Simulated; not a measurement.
# InRh (Pm-3m): further runs, part 2 of 3

The steps go on from the part before.

**3. Relaxation of cell and atoms, PBEsol+D3(BJ)**

Input file input.yaml:

```yaml
crystal:
  lattice:
    - [3.196, 0.0, 0.0]
    - [0.0, 3.196, 0.0]
    - [0.0, 0.0, 3.196]
  atoms:
    - { symbol: In, position: [0.5, 0.5, 0.5] }
    - { symbol: Rh, position: [0.0, 0.0, 0.0] }
hamiltonian:
  xc: pbesol
  pseudopotentials: { kind: paw }
  dispersion: d3bj
kpoints:
  mp_grid: { grid: [8, 8, 8] }
scf:
  occupations: { method: fermi_dirac, width: 0.05 }
output:
  forces: true
  stress: true
  eigenvalues: true
relax:
  f_tol: 0.01
  max_steps: 40
  cell: { stress_tol: 0.05 }
```

Potentials or basis: built-in PAW.

Started as:

```sh
dft run input.yaml --threads 2 --pin off --max-ram 5632MiB --backend cpu --events-out ev --progress --plain --runs-dir out
```

Log:

```text
Warning: RAYON_NUM_THREADS=2 ignored (pool sized by the plan → 2); use --threads N
Engine: dft, x86_64-unknown-linux-gnu
Pseudopotentials: kind: paw
Pseudopotential: In, paw, valence charge 13, recommended cutoff 420 eV (normal), In.paw
Pseudopotential: Rh, paw, valence charge 17, recommended cutoff 420 eV (normal), Rh.paw
Functional definition: PBEsol
  exchange = pbesol_x
  correlation = pbesol_c
Crystal: 2 atoms, lattice volume = 32.645 Å³
Basis set: ecut = 420 eV, 619 PW (Γ), exchange–correlation on 48×48×48 points (8 copies of the dense FFT grid, shifted against one another)
Bands: 19, of which v1, the nominal top of the filled ones, is band 15 counted from 1 (14 counted from 0)
Symmetry: 48 space group operations
Space group: Pm-3m (ITA 221), of the structure as read, at distance tolerance 3.2e-5 Å
k-points: 35 of 512
Non-local potential: In, projectors of the file, l = 0: 2, l = 1: 2, l = 2: 2, l = 3: 2
Non-local potential: Rh, projectors of the file, l = 0: 3, l = 1: 2, l = 2: 2, l = 3: 1
PAW form: soft (Blöchl's): semilocal exchange-correlation on the pseudo side does not see the compensation charge
PAW frozen core: In, regenerated for the run's functional, and the local potential with it (the file was generated under x = pbe(κ = 0.804, μ = 0.2195149727645171), c = pbe(β = 0.06672455060314922))
PAW frozen core: Rh, regenerated for the run's functional, and the local potential with it (the file was generated under x = pbe(κ = 0.804, μ = 0.2195149727645171), c = pbe(β = 0.06672455060314922))
PAW one-centre angular grid: In, 590 points (default); XC on 64 Gauss nodes
PAW one-centre angular grid: Rh, 590 points (default); XC on 64 Gauss nodes
Initial density: superposition of atomic densities (neutral atoms: chi_scale 0, normalization atom), corrected by the library's trained network
Initial wavefunctions: pseudopotential atomic-orbital guess
Functional: x = pbesol(κ = 0.804, μ = 0.12345679012345678), c = pbesol(β = 0.046)
SCF iter   1: F=—  HF=-11866.130175 eV  |F-HF|=—  |Δ(HF+E_count)|=         —  Δρ=1.04e-2  dr2=4.23e-2  ethr=1.77e-3  ⟨swp⟩=5.8  Hψ=2916  notcnv=0
preconditioner: auto → none  [metal: Δε(μ)=0.054 eV  Ē_g=13.651 eV  σ=0.050 eV  W_gap=0.26  n_scr=6 (ndim 8)  ℏωp=30.5 eV  f_vac=0.000  D(μ)=1.42/eV (n_scr^D=18)  sad-step TF]
SCF iter   2: F=—  HF=-11866.124652 eV  |F-HF|=—  |Δ(HF+E_count)|=   5.52e-3  Δρ=5.90e-3  dr2=1.58e-2  ethr=1.41e-4  ⟨swp⟩=1.7  Hψ=985  notcnv=0
SCF iter   3: F=—  HF=-11866.121504 eV  |F-HF|=—  |Δ(HF+E_count)|=   3.15e-3  Δρ=1.09e-3  dr2=2.68e-4  ethr=5.26e-5  ⟨swp⟩=2.0  Hψ=925  notcnv=0
SCF iter   4: F=—  HF=-11866.121395 eV  |F-HF|=—  |Δ(HF+E_count)|=   1.09e-4  Δρ=2.03e-4  dr2=1.49e-5  ethr=8.92e-7  ⟨swp⟩=2.0  Hψ=899  notcnv=0
SCF iter   5: F=—  HF=-11866.121391 eV  |F-HF|=—  |Δ(HF+E_count)|=   3.61e-6  Δρ=4.52e-5  dr2=3.52e-7  ethr=4.97e-8  ⟨swp⟩=2.2  Hψ=1073  notcnv=0
SCF iter   6: F=-11866.121391 eV  HF=-11866.121391 eV  |F-HF|=1.23e-9  |Δ(HF+E_count)|=   1.29e-8  Δρ=5.93e-6  dr2=4.79e-9  ethr=3.33e-10  ⟨swp⟩=5.1  Hψ=2971  notcnv=0
SCF 1 converged in 6 iterations: F = -11866.121391 eV  dr2 = 4.79e-9
relax step   1: F+E_penalty+E_count = -11866.12139115 eV  Δ(F+E_penalty+E_count) = +0.000e0 eV  max|allowed force component| = 6.245e-30 eV/Å  Δτ_max = 0.0000 Å  P = -6.577 GPa  Ω = 32.645 Å³  (6 SCF iters, dr2 threshold 1.00e-7 eV, accepted)
Crystal: 2 atoms, lattice volume = 29.698 Å³
Basis set: ecut = 420 eV, 587 PW (Γ), exchange–correlation on 48×48×48 points (8 copies of the dense FFT grid, shifted against one another)
Initial density: handed on by an earlier stage of this run
Initial wavefunctions: those handed on with the density
[... 35 lines left out ...]
SCF 4 converged in 6 iterations: F = -11866.147805 eV  dr2 = 8.35e-12
relax step   4: F+E_penalty+E_count = -11866.14780471 eV  Δ(F+E_penalty+E_count) = -4.078e-4 eV  max|allowed force component| = 3.155e-30 eV/Å  Δτ_max = 0.0000 Å  P = -0.012 GPa  Ω = 31.440 Å³  energy of the carried Pulay correction = +6.725e-4 eV  (6 SCF iters, dr2 threshold 2.00e-7 eV, accepted)
Initial wavefunctions: pseudopotential atomic-orbital guess (no wavefunctions were taken with the density)
iter 1 solved again at ethr=5.92e-9 eV; its pass at ethr=3.10e-3 eV (dr2=1.78e-6 eV) is discarded
SCF iter   1: F=—  HF=-11866.147080 eV  |F-HF|=—  |Δ(HF+E_count)|=         —  Δρ=9.26e-5  dr2=4.74e-7  ethr=5.92e-9  ⟨swp⟩=4.0  Hψ=5103  notcnv=0
preconditioner: auto → none  [metal: Δε(μ)=0.053 eV  Ē_g=13.974 eV  σ=0.050 eV  W_gap=0.26  n_scr=6 (ndim 8)  ℏωp=31.1 eV  f_vac=0.000  D(μ)=1.35/eV (n_scr^D=6)]
SCF iter   2: F=—  HF=-11866.147075 eV  |F-HF|=—  |Δ(HF+E_count)|=   5.08e-6  Δρ=4.10e-5  dr2=8.19e-8  ethr=1.58e-9  ⟨swp⟩=3.0  Hψ=1367  notcnv=0
SCF iter   3: F=—  HF=-11866.147075 eV  |F-HF|=—  |Δ(HF+E_count)|=   4.47e-8  Δρ=9.47e-6  dr2=3.97e-9  ethr=2.73e-10  ⟨swp⟩=2.7  Hψ=1163  notcnv=0
SCF iter   4: F=—  HF=-11866.147075 eV  |F-HF|=—  |Δ(HF+E_count)|=   3.47e-9  Δρ=1.25e-6  dr2=2.03e-10  ethr=1.32e-11  ⟨swp⟩=2.7  Hψ=1275  notcnv=0
iter 5 did not close the SCF: its close was put off for the readings that it lacked (scf_convergence_deferred on its scf_iter line)
SCF iter   5: F=-11866.147075 eV  HF=-11866.147075 eV  |F-HF|=7.28e-12  |Δ(HF+E_count)|=  5.28e-11  Δρ=3.38e-7  dr2=1.09e-11  ethr=1.00e-12  ⟨swp⟩=1.8  Hψ=952  notcnv=0
SCF iter   6: F=-11866.147075 eV  HF=-11866.147075 eV  |F-HF|=1.82e-12  |Δ(HF+E_count)|=  5.46e-12  Δρ=1.29e-8  dr2=3.50e-14  ethr=1.00e-12  ⟨swp⟩=3.9  Hψ=2653  notcnv=0
SCF 5 converged in 6 iterations: F = -11866.147075 eV  dr2 = 3.50e-14
relax step   5: F+E_penalty+E_count = -11866.14707499 eV  Δ(F+E_penalty+E_count) = +7.297e-4 eV  max|allowed force component| = 7.330e-30 eV/Å  Δτ_max = 0.0000 Å  P = +0.001 GPa  Ω = 31.440 Å³  stress off target by 6.29e-4 GPa  SCF on the basis re-selected at this cell (its energy is not comparable with the rows above)  (6 SCF iters)
basis re-selected at this cell: Δ(F+E_penalty+E_count) = +7.297e-4 eV, ΔP = +0.013 GPa vs the last step (what re-selecting the basis moved, of the pressure what is left beyond the Pulay correction that the steps carried, after the strain that the cell walked since its last selection, with what the two solves' SCF thresholds leave and, on support functions, any second-order correction that the steps lacked; it is no measure of the basis error at this ecutwfc). This SCF's stress stands 6.29e-4 GPa from its target on what of the cell is left free (relax.cell.stress_tol is 5.00e-2 GPa) and its largest allowed force component is 7.33e-30 eV/Å (relax.f_tol is 1.00e-2 eV/Å): within both
SCF converged after 6 iterations
Free energy (F): -11866.147075 eV
Harris-Foulkes:  -11866.147075 eV  (|F-HF|=1.82e-12)
Internal energy: -11866.136820 eV  (E = F + TS)
E sigma→0 (E₀):  -11866.141947 eV
Entropy (-TS):   -0.010255 eV (-5.128 meV/atom)
Fermi energy:    18.952266 eV
--- Per-component energies (eV) ---
  E_band       = -53.989597
  E_kinetic    = 825.065051
  E_local      = -2550.300887  (includes V_loc(G=0)·N_el)
  E_nonlocal   = 728.540964
  E_hartree    = 951.784603
  E_xc         = -436.174343
  E_vxc        = -380.764323  (∫ρ·V_xc dr)
  E_paw        = -7611.480599  (= ΣΔE_a)
  E_vpaw       = -580.100447  (= ΣTr[D̂ρ^β])
  E_aug_tail   = 0.000843  (compensation charges beyond the density's cutoff)
  E_ewald      = -3772.949485
  E_disp       = -1.135070  (pairwise vdW)
  E_core_change = 0.512102  (= ΣΔE_core)
  E_smearing   = -0.010255  (= −TS)
  E_closure    = 0.000000  (closes the sum)
  Σ components = -11866.147075   (vs F -11866.147075, Δ=0.00e0)
--- Forces (eV/Å), atoms counted from 1 ---
  atom   1  In     0.00000000     0.00000000     0.00000000
  atom   2  Rh     0.00000000    -0.00000000    -0.00000000
  max |Σ_I F_I| component: 1.27e-29 eV/Å
--- Stress (GPa, compression-positive) ---
        0.000629      -0.000000       0.000000
        0.000000       0.000629      -0.000000
        0.000000      -0.000000       0.000629
  P = ⅓ Tr σ = 0.0006 GPa (0.006 kbar)
--- Band table (eV; the first three rows and the last of 35) ---
  k-point 0: bands = ["-59.2570", "-27.2021", "-27.2021", "-27.2021", "3.8672", "3.8672", "4.4345", "4.4345", "4.4345", "8.1083", "15.3511", "15.3511", "17.6516", "17.6516", "17.6516", "23.5608", "23.5608", "23.5608", "30.4319"]
  k-point 1: bands = ["-59.2563", "-27.2138", "-27.2013", "-27.2013", "3.8812", "3.9381", "4.4149", "4.4149", "4.4419", "8.3854", "15.3447", "15.3809", "17.3574", "17.3574", "17.6313", "22.1900", "24.1939", "24.1939", "30.6139"]
  k-point 2: bands = ["-59.2546", "-27.2422", "-27.1994", "-27.1994", "3.9153", "4.1084", "4.3678", "4.3678", "4.4599", "9.2082", "15.1928", "15.3290", "16.7806", "16.7806", "17.5824", "20.1230", "25.7871", "25.7871", "29.9965"]
  k-point 34: bands = ["-59.2434", "-27.2661", "-27.2661", "-27.2661", "4.0794", "4.0794", "4.0794", "4.7366", "4.7366", "13.8726", "13.8726", "13.8726", "18.4544", "18.4544", "19.3446", "23.2907", "23.2907", "23.2907", "24.8136"]
--- Relaxed structure (4 steps of the walk, 3 accepted, 1 SCFs on fresh bases) ---
  F+E_penalty+E_count = -11866.14707499 eV   max|allowed force component| = 7.330e-30 eV/Å   (the final SCF, on the basis selected at the relaxed cell)
  cell:  # Å, volume = 31.4398 Å³
    - [3.156167361502374, -1.6049416203226965e-35, -2.407412430484045e-34]
    - [3.691365726742202e-34, 3.156167361502374, 0.0]
    - [-2.407412430484045e-34, 0.0, 3.156167361502374]
  atoms:
    - { symbol: In, position: [0.5, 0.5, 0.5] }
    - { symbol: Rh, position: [-2.8545171705615434e-48, -3.65755965210328e-99, 2.926047721682624e-98] }
```

Wall time 3.8 s (2 threads of Intel Xeon Platinum 8375C at 2.90GHz (Ice Lake), shared host); peak memory 0.37 GiB.

Results:

```yaml
Free_energy: -11866.1471 eV
Relaxed_volume: 15.72 Å³/atom
Relaxed_cell: a = 3.156 Å, b = 3.156 Å, c = 3.156 Å, α = 90.00°, β = 90.00°, γ = 90.00°
Space_group_after_relaxing_to_0.05_Å: Pm-3m (No. 221)
Energy_gained_by_relaxing: 12.8 meV/atom
Ionic_steps: 4
Pressure_after_relaxing: 0.0 GPa
Band_gap_on_the_k_mesh: none (metal or under the smearing width)
```

Step by step:
```
step  energy change (eV)  largest force (eV/Å)  volume (Å³)
   1              0.0000                0.0000        32.65
   2             -0.0260                0.0000        31.57
   3             -0.0264                0.0000        31.44
   4             -0.0257                0.0000        31.44
```

Final structure:
```
In Rh
1.0
     3.15617    0.00000    0.00000
     0.00000    3.15617    0.00000
     0.00000    0.00000    3.15617
In Rh
1 1
Direct
  0.50000 0.50000 0.50000
  0.00000 0.00000 0.00000
```

Caveat: the plane-wave basis is chosen anew once the cell has moved, so the energies of steps on either side of that aren't comparable; pairwise dispersion overbinds metals, which lowers pressure and volume; the PAW data sets come from PBE, with cores solved anew for the run's functional, which leaves a small shift of forces and pressure.

**4. Relaxation of cell and atoms, PBEsol+D3(BJ)-ATM**

input.yaml, as its differences from that of step 3:

```diff
@@ -11,3 +11,3 @@
   pseudopotentials: { kind: paw }
-  dispersion: d3bj
+  dispersion: d3bjatm
 kpoints:
```

Potentials or basis: built-in PAW.

Started as:

```sh
dft run input.yaml --threads 2 --pin off --max-ram 5632MiB --backend cpu --events-out ev --progress --plain --runs-dir out
```

Log:

```text
Warning: RAYON_NUM_THREADS=2 ignored (pool sized by the plan → 2); use --threads N
Engine: dft, x86_64-unknown-linux-gnu
Pseudopotentials: kind: paw
Pseudopotential: In, paw, valence charge 13, recommended cutoff 420 eV (normal), In.paw
Pseudopotential: Rh, paw, valence charge 17, recommended cutoff 420 eV (normal), Rh.paw
Functional definition: PBEsol
  exchange = pbesol_x
  correlation = pbesol_c
Crystal: 2 atoms, lattice volume = 32.645 Å³
Basis set: ecut = 420 eV, 619 PW (Γ), exchange–correlation on 48×48×48 points (8 copies of the dense FFT grid, shifted against one another)
Bands: 19, of which v1, the nominal top of the filled ones, is band 15 counted from 1 (14 counted from 0)
Symmetry: 48 space group operations
Space group: Pm-3m (ITA 221), of the structure as read, at distance tolerance 3.2e-5 Å
k-points: 35 of 512
Non-local potential: In, projectors of the file, l = 0: 2, l = 1: 2, l = 2: 2, l = 3: 2
Non-local potential: Rh, projectors of the file, l = 0: 3, l = 1: 2, l = 2: 2, l = 3: 1
PAW form: soft (Blöchl's): semilocal exchange-correlation on the pseudo side does not see the compensation charge
PAW frozen core: In, regenerated for the run's functional, and the local potential with it (the file was generated under x = pbe(κ = 0.804, μ = 0.2195149727645171), c = pbe(β = 0.06672455060314922))
PAW frozen core: Rh, regenerated for the run's functional, and the local potential with it (the file was generated under x = pbe(κ = 0.804, μ = 0.2195149727645171), c = pbe(β = 0.06672455060314922))
PAW one-centre angular grid: In, 590 points (default); XC on 64 Gauss nodes
[... 78 lines left out ...]
  E_hartree    = 955.556505
  E_xc         = -436.022690
  E_vxc        = -380.563962  (∫ρ·V_xc dr)
  E_paw        = -7611.468335  (= ΣΔE_a)
  E_vpaw       = -580.088279  (= ΣTr[D̂ρ^β])
  E_aug_tail   = 0.000850  (compensation charges beyond the density's cutoff)
  E_ewald      = -3765.363684
  E_disp       = -1.012444  (pairwise vdW)
  E_core_change = 0.512102  (= ΣΔE_core)
  E_smearing   = -0.010313  (= −TS)
  E_closure    = 0.000000  (closes the sum)
  Σ components = -11866.030692   (vs F -11866.030692, Δ=0.00e0)
--- Forces (eV/Å), atoms counted from 1 ---
  atom   1  In    -0.00000000     0.00000000    -0.00000000
  atom   2  Rh    -0.00000000    -0.00000000    -0.00000000
  max |Σ_I F_I| component: 1.99e-29 eV/Å
--- Stress (GPa, compression-positive) ---
        0.046002      -0.000000      -0.000000
       -0.000000       0.046002       0.000000
       -0.000000       0.000000       0.046002
  P = ⅓ Tr σ = 0.0460 GPa (0.460 kbar)
--- Band table (eV; the first three rows and the last of 35) ---
  k-point 0: bands = ["-59.3878", "-27.3323", "-27.3323", "-27.3323", "3.7446", "3.7446", "4.3021", "4.3021", "4.3021", "8.0166", "15.2368", "15.2368", "17.5168", "17.5168", "17.5168", "23.4035", "23.4035", "23.4035", "30.1966"]
  k-point 1: bands = ["-59.3872", "-27.3437", "-27.3315", "-27.3315", "3.7583", "3.8144", "4.2827", "4.2827", "4.3093", "8.2921", "15.2312", "15.2660", "17.2261", "17.2261", "17.4971", "22.0330", "24.0314", "24.0314", "30.3978"]
  k-point 2: bands = ["-59.3856", "-27.3714", "-27.3296", "-27.3296", "3.7916", "3.9820", "4.2363", "4.2363", "4.3269", "9.1105", "15.0764", "15.2174", "16.6554", "16.6554", "17.4494", "19.9711", "25.6131", "25.6131", "29.8213"]
  k-point 34: bands = ["-59.3747", "-27.3947", "-27.3947", "-27.3947", "3.9523", "3.9523", "3.9523", "4.5991", "4.5991", "13.7702", "13.7702", "13.7702", "18.3132", "18.3132", "19.1739", "23.1313", "23.1313", "23.1313", "24.6361"]
--- Relaxed structure (4 steps of the walk, 3 accepted, 1 SCFs on fresh bases) ---
  F+E_penalty+E_count = -11866.03069204 eV   max|allowed force component| = 8.973e-30 eV/Å   (the final SCF, on the basis selected at the relaxed cell)
  cell:  # Å, volume = 31.6302 Å³
    - [3.1625258596420673, 4.49383653690355e-34, 3.851859888774472e-34]
    - [1.925929944387236e-34, 3.1625258596420673, -9.62964972193618e-35]
    - [1.2839532962581572e-34, -9.62964972193618e-35, 3.1625258596420673]
  atoms:
    - { symbol: In, position: [0.5, 0.5, 0.5] }
    - { symbol: Rh, position: [-1.3273504843111178e-47, 3.9940939472466595e-48, 0.0] }
```

It took 4.2 s on 2 threads of Intel Xeon Platinum 8375C at 2.90GHz (Ice Lake), shared host; peak memory 0.39 GiB.

What came out:

```yaml
Free_energy: -11866.0307 eV
Relaxed_volume: 15.82 Å³/atom
Relaxed_cell: a = 3.163 Å, b = 3.163 Å, c = 3.163 Å, α = 90.00°, β = 90.00°, γ = 90.00°
Space_group_after_relaxing_to_0.05_Å: Pm-3m (No. 221)
Energy_gained_by_relaxing: 8.9 meV/atom
Ionic_steps: 4
Pressure_after_relaxing: 0.0 GPa
Band_gap_on_the_k_mesh: none (metal or under the smearing width)
```

The path:
```csv
step,energy change (eV),largest force (eV/Å),volume (Å³)
1,0.0000,0.0000,32.65
2,-0.0182,0.0000,31.73
3,-0.0184,0.0000,31.63
4,-0.0178,0.0000,31.63
```

Final structure:
```xyz
2
Lattice="3.1625 0.0000 0.0000 0.0000 3.1625 0.0000 0.0000 0.0000 3.1625" Properties=species:S:1:pos:R:3 pbc="T T T"
In    1.5813    1.5813    1.5813
Rh    0.0000    0.0000    0.0000
```

Caveat: the plane-wave basis is chosen anew once the cell has moved, so the energies of steps on either side of that aren't comparable; pairwise dispersion overbinds metals, which lowers pressure and volume; the PAW data sets come from PBE, with cores solved anew for the run's functional, which leaves a small shift of forces and pressure.

(Part 2 of 3 ends here.)
